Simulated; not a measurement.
**ZrO2: optical response**

The task, for ZrO2: compute the optical spectrum, derive Seebeck coefficients and conductivity over τ and read the electric field gradients at the nuclei.

Computed with an electronic-structure code (DFT PBE, scalar-relativistic, plane waves, PAW, unless a step's input says otherwise).

2 further runs of the same task are left out: 2 set aside as unsound or not needed.

**1. The system as given**

It takes space group P4_2/nmc (No. 137, tetragonal). Conventional cell: a = 3.621 Å, b = 3.621 Å, c = 5.283 Å, α = 90.00°, β = 90.00°, γ = 90.00°. Around Zr (site symmetry -4m2) lie 4 O at 2.08 Å. O (site symmetry 2mm) has 2 Zr at 2.08 Å as nearest neighbours.

Structure file:

```
Zr O
1.0
     3.62103    0.00000    0.00000
     0.00000    3.62103    0.00000
     0.00000    0.00000    5.28282
Zr O
2 4
Direct
  0.00000 0.00000 0.00000
  0.50000 0.50000 0.50000
  0.00000 0.50000 0.19278
  0.00000 0.50000 0.69278
  0.50000 0.00000 0.30722
  0.50000 0.00000 0.80722
```

It is the result of an earlier relaxation at this level (volume 11.54 Å³/atom; gap on the mesh: 4.06 eV).

**2. Dielectric function**

The input, input.yaml:

```yaml
crystal:
  lattice:
    - [3.6210341431, 0.0, 0.0]
    - [0.0, 3.6210341431, 0.0]
    - [0.0, 0.0, 5.282818226]
  atoms:
    - { symbol: Zr, position: [0.0, 0.0, 0.0] }
    - { symbol: Zr, position: [0.5, 0.5, 0.5] }
    - { symbol: O, position: [0.0, 0.5, 0.1927796124] }
    - { symbol: O, position: [0.0, 0.5, 0.6927796124] }
    - { symbol: O, position: [0.5, 0.0, 0.3072203876] }
    - { symbol: O, position: [0.5, 0.0, 0.8072203876] }
basis:
  ecutwfc: 420
kpoints:
  mp_grid: { grid: [6, 6, 6] }
hamiltonian:
  xc: pbe
scf:
  occupations: { method: gaussian, width: 0.01 }
  n_extra_bands: 24
output:
  eigenvalues: true
  optics: { e_range: [0, 14], sigma: 0.1, nscf_kmesh: { grid: [10, 10, 8] } }
checkpoint:
  read: start.run
  write: ck
  compress: false
  write_wavefunctions: false
  write_every: 100000
```

Run with:

```sh
$ dft run input.yaml --threads 1 --pin off --max-ram 3072MiB --backend cpu --events-out ev --progress --plain --runs-dir out
```

Output:

```text
Warning: checkpoint.read: basis.xc_grid differs: saved 2, current 1 (points along each axis for each point of the dense box; where the key is left out runs that use forces, runs that use the stress, dielectric runs by a finite field, finite-displacement phonons, runs of phonons.displacement_patterns under a GGA or a meta-GGA, phonons by method: dfpt, dielectric runs by the response, runs on support functions, runs on PAW files under a meta-GGA or a hybrid on one, runs at kind: all_electron or under a hybrid on a GGA, runs under a text's formulas of a gradient, and runs on PAW files that evaluate rPW86 or Becke's exchange or LYP's correlation can take a finer level, which can go by the root key accuracy; a number is taken as typed: the saved number, typed, holds this deck to the state's level, where the deck is accepted there); the SCF iterates at this deck's level from the saved density; a trajectory continued from that state goes on on another energy surface; basis.xc_grid: 2, typed and accepted, keeps it on the saved one
Warning: RAYON_NUM_THREADS=1 ignored (pool sized by the plan → 1); use --threads N
scf.n_extra_bands = 24 over 24 filled bands (N_el = 48.0): the run solves 48 bands
Engine: dft, x86_64-unknown-linux-gnu
Pseudopotentials: kind: paw
Pseudopotential: Zr, paw, valence charge 12, recommended cutoff 420 eV (normal), Zr.paw
Pseudopotential: O, paw, valence charge 6, recommended cutoff 420 eV (normal), O.paw
Functional definition: PBE
  parameter kappa = 0.804
  parameter beta = 0.06672455060314922
  exchange = pbe_x(kappa = kappa, mu = beta*pi^2/3)
  correlation = pbe_c(beta = beta)
Crystal: 6 atoms, lattice volume = 69.268 Å³
Basis set: ecut = 420 eV, 1345 PW (Γ)
Bands: 48, of which v1, the nominal top of the filled ones, is band 24 counted from 1 (23 counted from 0)
Symmetry: 16 space group operations
Space group: P42/nmc (ITA 137), of the structure as read, at distance tolerance 4.1e-5 Å
k-points: 40 of 216
Non-local potential: Zr, projectors of the file, l = 0: 3, l = 1: 2, l = 2: 2, l = 3: 2
Non-local potential: O, projectors of the file, l = 0: 2, l = 1: 2, l = 2: 1
PAW form: soft (Blöchl's): semilocal exchange-correlation on the pseudo side does not see the compensation charge
PAW one-centre angular grid: Zr, 590 points (default); XC on 64 Gauss nodes
PAW one-centre angular grid: O, 110 points (default); XC on 64 Gauss nodes
Initial density: read from a saved state, or passed on in memory by an earlier SCF of this step, an earlier step, the calling program or the single point that the run made first
Initial wavefunctions: pseudopotential atomic-orbital guess
Functional: x = pbe(κ = 0.804, μ = 0.2195149727645171), c = pbe(β = 0.06672455060314922)
iter 1 solved again at ethr=1.83e-8 eV; its pass at ethr=3.10e-3 eV (dr2=8.80e-6 eV) is discarded
SCF iter   1: F=—  HF=-10647.846987 eV  |F-HF|=—  |Δ(HF+E_count)|=         —  Δρ=3.60e-6  dr2=3.40e-9  ethr=1.83e-8  ⟨swp⟩=4.8  Hψ=14823  notcnv=0
preconditioner: auto → Resta (q_TF=auto, 2.567 Å⁻¹)  ε∞=2.5  [insulator: Δε(μ)=4.056 eV  Ē_g=23.924 eV  σ=0.010 eV  W_gap=1.00  n_scr=20 (ndim 8)  ℏωp=29.6 eV  f_vac=0.019  D(μ)=0.00/eV (n_scr^D=0)  ε∞_Penn≈2.5]
SCF iter   2: F=—  HF=-10647.846989 eV  |F-HF|=—  |Δ(HF+E_count)|=   2.30e-6  Δρ=2.00e-6  dr2=8.64e-10  ethr=7.08e-12  ⟨swp⟩=2.4  Hψ=2799  notcnv=0
SCF iter   3: F=—  HF=-10647.846989 eV  |F-HF|=—  |Δ(HF+E_count)|=   1.95e-9  Δρ=9.83e-7  dr2=2.62e-10  ethr=1.80e-12  ⟨swp⟩=2.2  Hψ=2387  notcnv=0
SCF iter   4: F=-10647.846989 eV  HF=-10647.846989 eV  |F-HF|=3.64e-12  |Δ(HF+E_count)|=  6.18e-10  Δρ=7.07e-8  dr2=1.04e-12  ethr=1.00e-12  ⟨swp⟩=1.8  Hψ=4865  notcnv=0
SCF 1 converged in 4 iterations: F = -10647.846989 eV  dr2 = 1.04e-12
NSCF: frozen V_eff on 105 k-points
Optics k sum: 0 of 105 k-points
[...]
SCF converged after 4 iterations
Free energy (F): -10647.846989 eV
Harris-Foulkes:  -10647.846989 eV  (|F-HF|=3.64e-12)
Internal energy: -10647.846989 eV  (E = F + TS)
E sigma→0 (E₀):  -10647.846989 eV
Fermi energy:    12.736825 eV
--- Per-component energies (eV) ---
  E_band       = -162.811847
  E_kinetic    = 1372.363517
  E_local      = -2392.166681  (includes V_loc(G=0)·N_el)
  E_nonlocal   = 343.009499
  E_hartree    = 789.081850
  E_xc         = -622.937378
  E_vxc        = -764.291607  (∫ρ·V_xc dr)
  E_paw        = -6537.664006  (= ΣΔE_a)
  E_vpaw       = -299.900295  (= ΣTr[D̂ρ^β])
  E_aug_tail   = 0.010040  (compensation charges beyond the density's cutoff)
  E_ewald      = -3599.543830
  E_smearing   = -0.000000  (= −TS)
  E_closure    = 0.000000  (closes the sum)
  Σ components = -10647.846989   (vs F -10647.846989, Δ=0.00e0)
--- Band table (eV; the first three rows and the last of 40) ---
  k-point 0: bands = ["-36.7441", "-36.6990", "-15.2370", "-14.7508", "-14.7508", "-14.6675", "-14.6213", "-14.6213", "-6.6854", "-5.5165", "-4.9902", "-4.6860", "6.0678", "6.2432", "6.4377", "6.4377", "8.4158", "8.4158", "9.3890", "9.3890", "9.8753", "10.5618", "10.6312", "10.6312", "14.7648", "15.2883", "15.8820", "16.1511", "17.2507", "17.4633", "18.6072", "18.6072", "20.0936", "20.0936", "20.5533", "24.0558", "24.1271", "25.3253", "26.1773", "26.1773", "26.9789", "27.8217", "27.8217", "28.5306", "31.6214", "32.1218", "34.4880", "34.9054"]
  k-point 1: bands = ["-36.7411", "-36.7020", "-15.2029", "-14.7423", "-14.7423", "-14.7104", "-14.6301", "-14.6301", "-6.5794", "-5.4652", "-5.1213", "-4.7410", "6.2598", "6.4917", "6.5114", "6.5114", "8.1076", "8.1076", "9.5185", "9.6469", "9.6469", "10.1638", "10.6494", "10.6494", "14.8291", "15.3952", "15.7937", "16.1236", "17.5518", "17.8735", "18.6459", "18.6459", "19.9382", "19.9382", "20.4152", "22.2444", "25.2102", "26.0052", "26.3322", "26.3322", "26.9263", "27.7470", "27.7470", "28.8341", "31.4325", "32.9465", "34.1269", "34.5185"]
  k-point 2: bands = ["-36.7328", "-36.7103", "-15.1072", "-14.8237", "-14.7189", "-14.7189", "-14.6538", "-14.6538", "-6.2876", "-5.4547", "-5.3212", "-4.8998", "6.7258", "6.7258", "6.8241", "7.1674", "7.5973", "7.5973", "8.6646", "9.2241", "9.9895", "9.9895", "10.6862", "10.6862", "15.0109", "15.5646", "15.6628", "16.0878", "18.2566", "18.7385", "18.7816", "18.7816", "19.5746", "19.5746", "19.9628", "20.7326", "25.1761", "26.1146", "26.7125", "26.7125", "27.5206", "27.5206", "28.3863", "29.6960", "31.1018", "32.5761", "34.3082", "34.5656"]
  k-point 39: bands = ["-36.6907", "-36.6907", "-15.0955", "-15.0955", "-15.0955", "-15.0955", "-14.7790", "-14.7790", "-5.0019", "-5.0019", "-5.0019", "-5.0019", "6.6104", "6.6104", "6.9952", "6.9952", "8.9917", "8.9917", "8.9917", "8.9917", "9.2167", "9.2167", "10.6065", "10.6065", "15.8122", "15.8122", "16.4312", "16.4312", "16.9771", "16.9771", "16.9771", "16.9771", "18.8298", "18.8298", "23.6908", "23.6908", "26.3369", "26.3369", "26.6848", "26.6848", "26.6848", "26.6848", "31.1059", "31.1059", "31.1384", "31.1384", "31.1384", "31.1384"]
```

It took 40 s on 1 thread of AMD EPYC 9R45 (Zen 5), shared host; peak memory 1.7 GiB.

This is the independent-particle response: no local fields and no excitons. The solved bands cover transitions up to 12.0 eV in what follows. Bands above them add 0.15 to ε₁ at zero energy, put in as a constant. From optics.tsv, light polarised along x:

| E (eV) | n | κ | reflectivity | α (10⁵ cm⁻¹) |
| --- | --- | --- | --- | --- |
| 0.4 | 2.42 | 0.00 | 0.17 | 0.00 |
| 0.8 | 2.43 | 0.00 | 0.17 | 0.00 |
| 1.2 | 2.45 | 0.00 | 0.18 | 0.00 |
| 1.6 | 2.47 | 0.00 | 0.18 | 0.00 |
| 2.0 | 2.50 | 0.00 | 0.18 | 0.00 |
| 2.4 | 2.54 | 0.00 | 0.19 | 0.00 |
| 2.8 | 2.60 | 0.00 | 0.20 | 0.00 |
| 3.2 | 2.68 | 0.00 | 0.21 | 0.00 |
| 3.6 | 2.79 | 0.00 | 0.22 | 0.00 |
| 4.0 | 3.00 | 0.00 | 0.25 | 0.01 |
| 4.4 | 3.21 | 0.27 | 0.28 | 1.23 |
| 4.8 | 3.30 | 0.58 | 0.30 | 2.82 |
| 5.2 | 3.22 | 0.64 | 0.29 | 3.39 |
| 5.6 | 3.37 | 1.00 | 0.33 | 5.65 |
| 6.0 | 2.76 | 1.70 | 0.35 | 10.32 |
| 6.4 | 2.81 | 1.21 | 0.30 | 7.84 |
| 6.8 | 2.80 | 1.40 | 0.32 | 9.66 |
| 7.2 | 2.88 | 1.50 | 0.33 | 10.98 |
| 7.6 | 2.68 | 2.07 | 0.40 | 15.91 |
| 8.0 | 2.17 | 2.26 | 0.43 | 18.34 |
| 8.4 | 1.90 | 1.88 | 0.36 | 16.00 |
| 8.8 | 1.81 | 1.92 | 0.38 | 17.14 |
| 9.2 | 1.86 | 2.10 | 0.41 | 19.59 |
| 9.6 | 1.38 | 2.14 | 0.46 | 20.85 |
| 10.0 | 1.10 | 1.98 | 0.47 | 20.05 |
| 10.4 | 0.98 | 1.81 | 0.46 | 19.05 |
| 10.8 | 0.90 | 1.65 | 0.43 | 18.10 |
| 11.2 | 0.75 | 1.65 | 0.48 | 18.79 |
| 11.6 | 0.58 | 1.41 | 0.48 | 16.57 |
| 12.0 | 0.58 | 1.30 | 0.45 | 15.78 |

[end of part 1 of 2]
